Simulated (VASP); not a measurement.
Crystal: CuCl.

```
Cu Cl
1.0
     3.91000    0.00000    0.00000
    -1.95500    3.38616    0.00000
     0.00000    0.00000    6.42000
Cu Cl
2 2
Direct
  0.66667 0.33333 0.50000
  0.33333 0.66667 0.00000
  0.66667 0.33333 0.88500
  0.33333 0.66667 0.38500
```

```yaml
Program: VASP 6.6.1
Task: single point
Functional: PBE
Potentials_or_basis: VASP PAW PBE potentials, release 64 (Cu, Cl)
Cutoff: 520 eV
k_mesh: 8 × 8 × 4
Occupations: fermi-dirac, width 0.05 eV
Spin: no spin polarisation
```

On this cell: pressure -2.4 GPa; largest force 0.047 eV/Å; band gap on the k mesh 0.44 eV, direct.

The same run follows on a disturbed copy (atoms moved at random, drawn with an rms of 0.05 Å):

```xyz
4
Lattice="3.9100 0.0000 0.0000 -1.9550 3.3862 0.0000 0.0000 0.0000 6.4200" Properties=species:S:1:pos:R:3 pbc="T T T"
Cu    1.9433    1.1335    3.2217
Cu    0.0519    2.2718   -0.0143
Cl    1.9680    1.1776    5.7597
Cl   -0.0368    2.2570    2.4517
```

Question: What changes?

Answer: The energy moves by +4.7 meV/atom; pressure -2.2 GPa; largest force 0.304 eV/Å; band gap on the k mesh 0.46 eV, direct.

Forces on the atoms (eV/Å):
```
Cu  -0.028 -0.010  0.024
Cu  -0.077  0.063  0.077
Cl   0.058 -0.088 -0.286
Cl   0.047  0.035  0.185
```

Stress tensor (GPa, compression positive):
```
-1.77 -0.06 -0.14
-0.06 -2.29  0.07
-0.14  0.07 -2.57
```

Run times: of two timed runs behind this (PBE single point; inputs of 4 atoms), the shorter needed 1.9 min of wall time and the longer 7.1 min, on one MPI rank of Intel Xeon Platinum 8375C (Ice Lake). Launch command: `mpirun -np 1 vasp_std > vasp.out`. The hosts were shared with other jobs.
